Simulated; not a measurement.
# HfS: tests of the settings, part 3 of 3

This session on HfS sets out to relax the cell with several choices of dispersion correction.

DFT PBE, scalar-relativistic, plane waves, PAW for the base; runs at other levels say so in their headings and inputs. Steps at another level of theory say so in their titles or inputs.

**5. Relaxation, dispersion correction: D4**

Input file input.yaml:

```yaml
crystal:
  lattice:
    - [3.3851959966, 0.0, 0.0]
    - [-1.6925979983, 2.9316657298, 0.0]
    - [0.0, 0.0, 3.42923596]
  atoms:
    - { symbol: Hf, position: [0.0, 0.0, 0.0] }
    - { symbol: S, position: [0.6666666667, 0.3333333333, 0.5] }
basis:
  ecutwfc: 420
kpoints:
  mp_grid: { grid: [12, 12, 12] }
hamiltonian:
  xc: pbe
  dispersion: d4
scf:
  occupations: { method: gaussian, width: 0.1 }
output:
  forces: true
  stress: true
  eigenvalues: true
relax:
  adjacent_minimum: "off"
  f_tol: 0.01
  max_steps: 60
  cell: { stress_tol: 0.05 }
```

Run with:

```bash
$ dft run input.yaml --threads 1 --pin off --max-ram 2560MiB --backend cpu --events-out ev --progress --plain --runs-dir out
```

The log of the run:

```text
Warning: RAYON_NUM_THREADS=1 ignored (pool sized by the plan → 1); use --threads N
Engine: dft, x86_64-unknown-linux-gnu
Pseudopotentials: kind: paw
Pseudopotential: Hf, paw, valence charge 26, recommended cutoff 420 eV (normal), Hf.paw
Pseudopotential: S, paw, valence charge 6, recommended cutoff 420 eV (normal), S.paw
Functional definition: PBE
  parameter kappa = 0.804
  parameter beta = 0.06672455060314922
  exchange = pbe_x(kappa = kappa, mu = beta*pi^2/3)
  correlation = pbe_c(beta = beta)
Crystal: 2 atoms, lattice volume = 34.033 Å³
Basis set: ecut = 420 eV, 671 PW (Γ), exchange–correlation on 48×48×48 points (8 copies of the dense FFT grid, shifted against one another)
Bands: 20, of which v1, the nominal top of the filled ones, is band 16 counted from 1 (15 counted from 0)
Symmetry: 12 space group operations
Space group: P-6m2 (ITA 187), of the structure as read, at distance tolerance 3.2e-5 Å
k-points: 133 of 1728 (time reversal used)
Non-local potential: Hf, projectors of the file, l = 0: 3, l = 1: 2, l = 2: 2, l = 3: 3
Non-local potential: S, projectors of the file, l = 0: 2, l = 1: 2, l = 2: 2
PAW form: soft (Blöchl's): semilocal exchange-correlation on the pseudo side does not see the compensation charge
PAW one-centre angular grid: Hf, 590 points (default); XC on 64 Gauss nodes
PAW one-centre angular grid: S, 110 points (default); XC on 64 Gauss nodes
Initial density: superposition of atomic densities (neutral atoms: chi_scale 0, normalization atom), corrected by the library's trained network
Initial wavefunctions: pseudopotential atomic-orbital guess
Functional: x = pbe(κ = 0.804, μ = 0.2195149727645171), c = pbe(β = 0.06672455060314922)
SCF iter   1: F=—  HF=-16627.078488 eV  |F-HF|=—  |Δ(HF+E_count)|=         —  Δρ=5.62e-3  dr2=1.28e-2  ethr=1.77e-3  ⟨swp⟩=5.0  Hψ=11464  notcnv=0
preconditioner: auto → none  [metal: Δε(μ)=0.064 eV  Ē_g=17.276 eV  σ=0.100 eV  W_gap=0.34  n_scr=8 (ndim 8)  ℏωp=34.9 eV  f_vac=0.000  D(μ)=0.11/eV (n_scr^D=0)  sad-step TF]
SCF iter   2: F=—  HF=-16627.076399 eV  |F-HF|=—  |Δ(HF+E_count)|=   2.09e-3  Δρ=3.48e-3  dr2=5.25e-3  ethr=4.00e-5  ⟨swp⟩=1.1  Hψ=3739  notcnv=0
SCF iter   3: F=—  HF=-16627.075991 eV  |F-HF|=—  |Δ(HF+E_count)|=   4.08e-4  Δρ=1.55e-3  dr2=1.32e-3  ethr=1.64e-5  ⟨swp⟩=2.0  Hψ=4593  notcnv=0
SCF iter   4: F=—  HF=-16627.075217 eV  |F-HF|=—  |Δ(HF+E_count)|=   7.74e-4  Δρ=2.67e-4  dr2=1.13e-5  ethr=4.13e-6  ⟨swp⟩=2.0  Hψ=4768  notcnv=0
SCF iter   5: F=—  HF=-16627.075261 eV  |F-HF|=—  |Δ(HF+E_count)|=   4.34e-5  Δρ=5.03e-5  dr2=1.10e-6  ethr=3.54e-8  ⟨swp⟩=2.0  Hψ=4789  notcnv=0
SCF iter   6: F=—  HF=-16627.075260 eV  |F-HF|=—  |Δ(HF+E_count)|=   6.58e-7  Δρ=3.40e-5  dr2=5.44e-7  ethr=3.44e-9  ⟨swp⟩=2.0  Hψ=4791  notcnv=0
SCF iter   7: F=-16627.075260 eV  HF=-16627.075260 eV  |F-HF|=7.47e-9  |Δ(HF+E_count)|=   1.99e-7  Δρ=5.54e-6  dr2=6.29e-9  ethr=3.13e-10  ⟨swp⟩=3.1  Hψ=11452  notcnv=0
SCF 1 converged in 7 iterations: F = -16627.075260 eV  dr2 = 6.29e-9
relax step   1: F+E_penalty+E_count = -16627.07525970 eV  Δ(F+E_penalty+E_count) = +0.000e0 eV  max|allowed force component| = 4.510e-17 eV/Å  Δτ_max = 0.0000 Å  P = -0.887 GPa  Ω = 34.033 Å³  (7 SCF iters, dr2 threshold 1.00e-7 eV, accepted)
Crystal: 2 atoms, lattice volume = 33.614 Å³
Basis set: ecut = 420 eV, 647 PW (Γ), exchange–correlation on 48×48×48 points (8 copies of the dense FFT grid, shifted against one another)
Initial density: handed on by an earlier stage of this run
Initial wavefunctions: those handed on with the density
iter 1 solved again at ethr=2.34e-6 eV; its pass at ethr=3.10e-3 eV (dr2=7.49e-4 eV) is discarded
SCF iter   1: F=—  HF=-16627.075163 eV  |F-HF|=—  |Δ(HF+E_count)|=         —  Δρ=1.13e-3  dr2=7.00e-4  ethr=2.34e-6  ⟨swp⟩=2.2  Hψ=14402  notcnv=0
preconditioner: auto → none  [metal: Δε(μ)=0.102 eV  Ē_g=17.332 eV  σ=0.100 eV  W_gap=0.48  n_scr=8 (ndim 8)  ℏωp=35.1 eV  f_vac=0.000  D(μ)=0.11/eV (n_scr^D=0)]
SCF iter   2: F=—  HF=-16627.074917 eV  |F-HF|=—  |Δ(HF+E_count)|=   2.46e-4  Δρ=4.23e-4  dr2=4.63e-5  ethr=2.19e-6  ⟨swp⟩=2.0  Hψ=4241  notcnv=0
SCF iter   3: F=—  HF=-16627.074942 eV  |F-HF|=—  |Δ(HF+E_count)|=   2.48e-5  Δρ=1.68e-4  dr2=8.55e-6  ethr=1.45e-7  ⟨swp⟩=2.0  Hψ=4276  notcnv=0
SCF iter   4: F=—  HF=-16627.074941 eV  |F-HF|=—  |Δ(HF+E_count)|=   9.26e-7  Δρ=6.70e-5  dr2=5.67e-7  ethr=2.67e-8  ⟨swp⟩=2.0  Hψ=4176  notcnv=0
SCF iter   5: F=-16627.074941 eV  HF=-16627.074941 eV  |F-HF|=1.21e-7  |Δ(HF+E_count)|=   3.65e-7  Δρ=2.26e-5  dr2=8.60e-8  ethr=6.25e-10  ⟨swp⟩=5.3  Hψ=12158  notcnv=0
SCF 2 converged in 5 iterations: F = -16627.074941 eV  dr2 = 8.60e-8
relax step   2: F+E_penalty+E_count = -16627.07494125 eV  Δ(F+E_penalty+E_count) = +3.185e-4 eV  max|allowed force component| = 7.980e-17 eV/Å  Δτ_max = 0.0000 Å  P = +0.920 GPa  Ω = 33.614 Å³  energy of the carried Pulay correction = +9.443e-5 eV  (5 SCF iters, dr2 threshold 2.00e-7 eV, rejected (line search))
Crystal: 2 atoms, lattice volume = 33.837 Å³
iter 1 solved again at ethr=7.66e-7 eV; its pass at ethr=3.10e-3 eV (dr2=2.45e-4 eV) is discarded
SCF iter   1: F=—  HF=-16627.076109 eV  |F-HF|=—  |Δ(HF+E_count)|=         —  Δρ=6.55e-4  dr2=2.32e-4  ethr=7.66e-7  ⟨swp⟩=2.3  Hψ=14417  notcnv=0
preconditioner: auto → none  [metal: Δε(μ)=0.084 eV  Ē_g=17.323 eV  σ=0.100 eV  W_gap=0.43  n_scr=8 (ndim 8)  ℏωp=35.0 eV  f_vac=0.000  D(μ)=0.11/eV (n_scr^D=0)]
SCF iter   2: F=—  HF=-16627.076025 eV  |F-HF|=—  |Δ(HF+E_count)|=   8.38e-5  Δρ=2.35e-4  dr2=1.40e-5  ethr=7.25e-7  ⟨swp⟩=2.0  Hψ=4251  notcnv=0
SCF iter   3: F=—  HF=-16627.076055 eV  |F-HF|=—  |Δ(HF+E_count)|=   2.98e-5  Δρ=9.06e-5  dr2=2.52e-6  ethr=4.38e-8  ⟨swp⟩=2.0  Hψ=4265  notcnv=0
SCF iter   4: F=—  HF=-16627.076054 eV  |F-HF|=—  |Δ(HF+E_count)|=   1.40e-6  Δρ=3.80e-5  dr2=1.76e-7  ethr=7.89e-9  ⟨swp⟩=2.0  Hψ=4207  notcnv=0
SCF iter   5: F=—  HF=-16627.076054 eV  |F-HF|=—  |Δ(HF+E_count)|=   1.15e-7  Δρ=1.27e-5  dr2=2.91e-8  ethr=5.50e-10  ⟨swp⟩=2.0  Hψ=4789  notcnv=0
SCF iter   6: F=—  HF=-16627.076054 eV  |F-HF|=—  |Δ(HF+E_count)|=   1.14e-8  Δρ=2.05e-6  dr2=5.62e-10  ethr=9.08e-11  ⟨swp⟩=2.0  Hψ=4661  notcnv=0
SCF iter   7: F=—  HF=-16627.076054 eV  |F-HF|=—  |Δ(HF+E_count)|=  9.82e-11  Δρ=3.92e-7  dr2=2.34e-11  ethr=1.76e-12  ⟨swp⟩=2.0  Hψ=4254  notcnv=0
SCF iter   8: F=-16627.076054 eV  HF=-16627.076054 eV  |F-HF|=3.64e-12  |Δ(HF+E_count)|=  7.28e-12  Δρ=6.05e-8  dr2=5.86e-13  ethr=1.00e-12  ⟨swp⟩=5.0  Hψ=11492  notcnv=0
SCF 3 converged in 8 iterations: F = -16627.076054 eV  dr2 = 5.86e-13
relax step   3: F+E_penalty+E_count = -16627.07605402 eV  Δ(F+E_penalty+E_count) = -7.943e-4 eV  max|allowed force component| = 3.469e-17 eV/Å  Δτ_max = 0.0000 Å  P = -0.049 GPa  Ω = 33.837 Å³  energy of the carried Pulay correction = +4.402e-5 eV  (8 SCF iters, accepted)
Crystal: 2 atoms, lattice volume = 33.830 Å³
iter 1 solved again at ethr=5.91e-10 eV; its pass at ethr=3.10e-3 eV (dr2=1.89e-7 eV) is discarded
SCF iter   1: F=—  HF=-16627.076024 eV  |F-HF|=—  |Δ(HF+E_count)|=         —  Δρ=1.99e-5  dr2=1.72e-7  ethr=5.91e-10  ⟨swp⟩=2.1  Hψ=14123  notcnv=0
preconditioner: auto → none  [metal: Δε(μ)=0.088 eV  Ē_g=17.322 eV  σ=0.100 eV  W_gap=0.45  n_scr=8 (ndim 8)  ℏωp=35.0 eV  f_vac=0.000  D(μ)=0.11/eV (n_scr^D=0)]
SCF iter   2: F=-16627.076058 eV  HF=-16627.076058 eV  |F-HF|=1.19e-8  |Δ(HF+E_count)|=   3.44e-5  Δρ=7.58e-6  dr2=1.64e-8  ethr=5.55e-11  ⟨swp⟩=3.2  Hψ=11684  notcnv=0
SCF 4 converged in 2 iterations: F = -16627.076058 eV  dr2 = 1.64e-8
relax step   4: F+E_penalty+E_count = -16627.07605796 eV  Δ(F+E_penalty+E_count) = -3.944e-6 eV  max|allowed force component| = 8.211e-17 eV/Å  Δτ_max = 0.0000 Å  P = -0.013 GPa  Ω = 33.830 Å³  energy of the carried Pulay correction = +4.574e-5 eV  (2 SCF iters, dr2 threshold 1.78e-8 eV, accepted)
Initial wavefunctions: pseudopotential atomic-orbital guess (no wavefunctions were taken with the density)
iter 1 solved again at ethr=1.96e-8 eV; its pass at ethr=3.10e-3 eV (dr2=6.27e-6 eV) is discarded
SCF iter   1: F=—  HF=-16627.075979 eV  |F-HF|=—  |Δ(HF+E_count)|=         —  Δρ=9.86e-6  dr2=1.72e-8  ethr=1.96e-8  ⟨swp⟩=3.1  Hψ=19496  notcnv=0
SCF iter   2: F=—  HF=-16627.076013 eV  |F-HF|=—  |Δ(HF+E_count)|=   3.40e-5  Δρ=5.35e-6  dr2=3.17e-9  ethr=5.39e-11  ⟨swp⟩=2.0  Hψ=4762  notcnv=0
SCF iter   3: F=—  HF=-16627.076013 eV  |F-HF|=—  |Δ(HF+E_count)|=  5.75e-10  Δρ=2.38e-6  dr2=5.18e-10  ethr=9.92e-12  ⟨swp⟩=2.0  Hψ=4766  notcnv=0
SCF iter   4: F=—  HF=-16627.076013 eV  |F-HF|=—  |Δ(HF+E_count)|=  4.69e-10  Δρ=7.13e-7  dr2=1.22e-10  ethr=1.62e-12  ⟨swp⟩=2.0  Hψ=4229  notcnv=0
SCF iter   5: F=-16627.076013 eV  HF=-16627.076013 eV  |F-HF|=3.64e-12  |Δ(HF+E_count)|=  7.28e-12  Δρ=2.32e-7  dr2=5.67e-12  ethr=1.00e-12  ⟨swp⟩=4.0  Hψ=13539  notcnv=0
SCF 5 converged in 5 iterations: F = -16627.076013 eV  dr2 = 5.67e-12
relax step   5: F+E_penalty+E_count = -16627.07601339 eV  Δ(F+E_penalty+E_count) = +4.457e-5 eV  max|allowed force component| = 4.279e-17 eV/Å  Δτ_max = 0.0000 Å  P = -0.013 GPa  Ω = 33.830 Å³  stress off target by 2.88e-2 GPa  SCF on the basis re-selected at this cell (its energy is not comparable with the rows above)  (5 SCF iters)
basis re-selected at this cell: Δ(F+E_penalty+E_count) = +4.457e-5 eV, ΔP = +0.000 GPa vs the last step (what re-selecting the basis moved, of the pressure what is left beyond the Pulay correction that the steps carried, after the strain that the cell walked since its last selection, with what the two solves' SCF thresholds leave and, on support functions, any second-order correction that the steps lacked; it is no measure of the basis error at this ecutwfc). This SCF's stress stands 2.88e-2 GPa from its target on what of the cell is left free (relax.cell.stress_tol is 5.00e-2 GPa) and its largest allowed force component is 4.28e-17 eV/Å (relax.f_tol is 1.00e-2 eV/Å): within both
SCF converged after 5 iterations
Free energy (F): -16627.076013 eV
Harris-Foulkes:  -16627.076013 eV  (|F-HF|=3.64e-12)
Internal energy: -16627.075476 eV  (E = F + TS)
E sigma→0 (E₀):  -16627.075745 eV
Entropy (-TS):   -0.000537 eV (-0.269 meV/atom)
Fermi energy:    18.779833 eV
--- Per-component energies (eV) ---
  E_band       = 44.775189
  E_kinetic    = 534.898933
  E_local      = -5650.583331  (includes V_loc(G=0)·N_el)
  E_nonlocal   = -1216.587630
  E_hartree    = 2656.886037
  E_xc         = -399.159334
  E_vxc        = -356.648031  (∫ρ·V_xc dr)
  E_paw        = -7527.241370  (= ΣΔE_a)
  E_vpaw       = 1419.923330  (= ΣTr[D̂ρ^β])
  E_aug_tail   = 0.000000  (compensation charges beyond the density's cutoff)
  E_ewald      = -5024.620222
  E_disp       = -0.668559  (pairwise vdW)
  E_smearing   = -0.000537  (= −TS)
  E_closure    = 0.000000  (closes the sum)
  Σ components = -16627.076013   (vs F -16627.076013, Δ=0.00e0)
--- Forces (eV/Å), atoms counted from 1 ---
  atom   1  Hf     0.00000000    -0.00000000    -0.00000000
  atom   2  S      0.00000000    -0.00000000     0.00000000
  max |Σ_I F_I| component: 2.10e-16 eV/Å
--- Stress (GPa, compression-positive) ---
       -0.004856       0.000000      -0.000000
        0.000000      -0.004856      -0.000000
       -0.000000      -0.000000      -0.028768
  P = ⅓ Tr σ = -0.0128 GPa (-0.128 kbar)
--- Band table (eV; the first three rows and the last of 133) ---
  k-point 0: bands = ["-43.8254", "-12.5959", "-12.3315", "-12.3315", "2.3810", "6.2007", "6.2033", "6.2033", "6.2053", "6.2053", "6.2437", "6.2872", "14.7482", "14.7482", "14.9111", "15.6024", "20.4039", "21.3492", "21.3492", "21.7232"]
  k-point 1: bands = ["-43.8249", "-12.6156", "-12.3300", "-12.3300", "2.4666", "6.1991", "6.2024", "6.2024", "6.2066", "6.2066", "6.2435", "6.2872", "14.0591", "14.7829", "14.7829", "16.3722", "20.5743", "20.5743", "20.6136", "22.4140"]
  k-point 2: bands = ["-43.8234", "-12.6689", "-12.3257", "-12.3257", "2.7103", "6.1951", "6.1996", "6.1996", "6.2104", "6.2104", "6.2427", "6.2873", "12.9053", "14.8770", "14.8770", "17.3636", "19.7661", "19.7661", "21.1486", "22.7369"]
  k-point 132: bands = ["-43.7971", "-12.7615", "-12.5821", "-12.5464", "4.2073", "6.2071", "6.2101", "6.2136", "6.2139", "6.2430", "6.2718", "6.3017", "11.4460", "12.1776", "13.6088", "18.4206", "21.2731", "22.6924", "22.9582", "24.4491"]
--- Relaxed structure (4 steps of the walk, 3 accepted, 1 SCFs on fresh bases) ---
  F+E_penalty+E_count = -16627.07601339 eV   max|allowed force component| = 4.279e-17 eV/Å   (the final SCF, on the basis selected at the relaxed cell)
  cell:  # Å, volume = 33.8300 Å³
    - [3.3733404169231025, 5.364894142928872e-34, 6.706117678661091e-35]
    - [-1.6866702084615512, 2.9213984966681963, -1.333083090935343e-19]
    - [6.793361423956009e-35, -1.5593375556428888e-19, 3.4328186172698905]
  atoms:
    - { symbol: Hf, position: [-3.7007434155248937e-17, -1.139381176140727e-33, -1.8837694743521975e-34] }
    - { symbol: S, position: [0.6666666666666666, 0.33333333333333337, 0.5] }
```

Wall time 37 s (1 thread of Intel Xeon at 2.70GHz, shared host); peak memory 0.44 GiB.

Step by step:

| step | E - E(step 1) (eV/cell) | largest force component (eV/Å) | pressure (GPa) | volume (Å³) |
| --- | --- | --- | --- | --- |
| 1 | 0.0000 | 0.0000 | -0.89 | 34.03 |
| 2 | 0.0003 | 0.0000 | 0.92 | 33.61 |
| 3 | -0.0008 | 0.0000 | -0.05 | 33.84 |
| 4 | -0.0008 | 0.0000 | -0.01 | 33.83 |
| 5 | -0.0008 | 0.0000 | -0.01 | 33.83 |

Step 1 is the start. Step 5 repeats the geometry before it on a plane-wave basis chosen anew for that cell, so its energy need not be comparable with the rows above. Step 2 was tried and not accepted.

|  | before | after | change |
| --- | --- | --- | --- |
| a (Å) | 3.385 | 3.373 | -0.4 % |
| b (Å) | 3.385 | 3.373 | -0.4 % |
| c (Å) | 3.429 | 3.433 | +0.1 % |
| volume (Å³/atom) | 17.02 | 16.91 | -0.6 % |
| shortest distance (Å) | 2.600 | 2.596 | -0.2 % |
| space group (0.01 Å) | P-6m2 | P-6m2 | same |

Forces and stress were held to the start's 12 operations: a distortion of lower symmetry was not tested.

Result: -8313.5379 eV/atom at zero smearing, volume 16.91 Å³/atom and no gap on the mesh.

**6. Relaxing with dispersion correction r2SCAN, rVV10**

input.yaml, as its differences from that of step 5:

```diff
@@ -9,3 +9,3 @@
 basis:
-  ecutwfc: 420
+  ecutwfc: 500
 kpoints:
@@ -13,4 +13,4 @@
 hamiltonian:
-  xc: pbe
-  dispersion: d4
+  xc: r2scan
+  dispersion: rvv10
 scf:
```

Run with:

```bash
$ dft run input.yaml --threads 1 --pin off --max-ram 2560MiB --backend cpu --events-out ev --progress --plain --runs-dir out
```

The log of the run (excerpt; [...] marks lines left out):

```text
Warning: RAYON_NUM_THREADS=1 ignored (pool sized by the plan → 1); use --threads N
[...]
[... 1 set-up line as earlier in the session ...]
Pseudopotential: Hf, paw, valence charge 26, recommended cutoff 500 eV (meta_gga), Hf.paw
Pseudopotential: S, paw, valence charge 6, recommended cutoff 500 eV (meta_gga), S.paw
Functional definition: r2SCAN+rVV10
[...]
Crystal: 2 atoms, lattice volume = 34.033 Å³
[...]
  F+E_penalty+E_count = -16638.98817447 eV   max|allowed force component| = 1.388e-17 eV/Å   (the final SCF, on the basis selected at the relaxed cell)
  cell:  # Å, volume = 33.9493 Å³
    - [3.3818110365771115, 0.0, 1.341223535732218e-34]
    - [-1.6909055182885557, 2.928734268474364, -7.870378217001761e-20]
    - [6.793361423956008e-35, -9.20616007684385e-20, 3.4276896537990997]
  atoms:
    - { symbol: Hf, position: [-3.700743415524894e-17, -6.1314446475801285e-34, -9.301843056583833e-35] }
    - { symbol: S, position: [0.6666666666666667, 0.33333333333333337, 0.5] }
```

Wall time 75 s (1 thread of Intel Xeon at 2.70GHz, shared host); peak memory 0.6 GiB.

Relaxation path:

| step | E - E(step 1) (eV/cell) | largest force component (eV/Å) | pressure (GPa) | volume (Å³) |
| --- | --- | --- | --- | --- |
| 1 | 0.0000 | 0.0000 | -0.40 | 34.03 |
| 2 | 0.0000 | 0.0000 | 0.36 | 33.87 |
| 3 | -0.0001 | 0.0000 | -0.01 | 33.95 |
| 4 | -0.0001 | 0.0000 | -0.01 | 33.95 |

Step 1 is the start. Step 4 repeats the geometry before it on a plane-wave basis chosen anew for that cell, so its energy need not be comparable with the rows above. Step 2 was tried and not accepted.

|  | before | after | change |
| --- | --- | --- | --- |
| a (Å) | 3.385 | 3.382 | -0.1 % |
| b (Å) | 3.385 | 3.382 | -0.1 % |
| c (Å) | 3.429 | 3.428 | 0.0 % |
| volume (Å³/atom) | 17.02 | 16.97 | -0.2 % |
| shortest distance (Å) | 2.600 | 2.598 | -0.1 % |
| space group (0.01 Å) | P-6m2 | P-6m2 | same |

Forces and stress were held to the start's 12 operations: a distortion of lower symmetry was not tested.

Read-out: -8319.4940 eV/atom at zero smearing, volume 16.97 Å³/atom and no gap on the mesh.

**7. What the dispersion correction of a full relaxation changes**

Each run relaxed cell and atoms to zero pressure from the same start. Lengths are those of the conventional cell, space group P-6m2.

| dispersion correction | a (Å) | c (Å) | volume (Å³/atom) | volume against the start | gap on the mesh (eV) | CPU time |
| --- | --- | --- | --- | --- | --- | --- |
| PBE, none | 3.399 | 3.451 | 17.26 | +1.4 % | metal | 47 s |
| PBE, D3(BJ) | 3.359 | 3.427 | 16.75 | -1.6 % | metal | 50 s |
| PBE, D3(BJ)+ATM | 3.365 | 3.431 | 16.82 | -1.1 % | metal | 47 s |
| PBE, D4 | 3.373 | 3.433 | 16.91 | -0.6 % | metal | 38 s |
| r2SCAN, none | 3.394 | 3.434 | 17.12 | +0.6 % | metal | 68 s |
| r2SCAN, rVV10 | 3.382 | 3.428 | 16.97 | -0.2 % | metal | 75 s |

The times were taken beside other jobs on the same host; read them as orders of magnitude.

**8. Summary of results**

This closing draws on all 3 parts.

| quantity | value |
| --- | --- |
| relaxed volume by dispersion correction (Å³/atom) | PBE, none: 17.26; PBE, D3(BJ): 16.75; PBE, D3(BJ)+ATM: 16.82; PBE, D4: 16.91; r2SCAN, none: 17.12; r2SCAN, rVV10: 16.97 |

What this shows: The relaxed volumes span 3.1 %, from PBE, D3(BJ) (smallest) to PBE, none (largest). The pair corrections change the volume by up to -3.0 %; an added attraction shrinks any cell somewhat, needed or not. Spin-orbit coupling is left out for Hf.
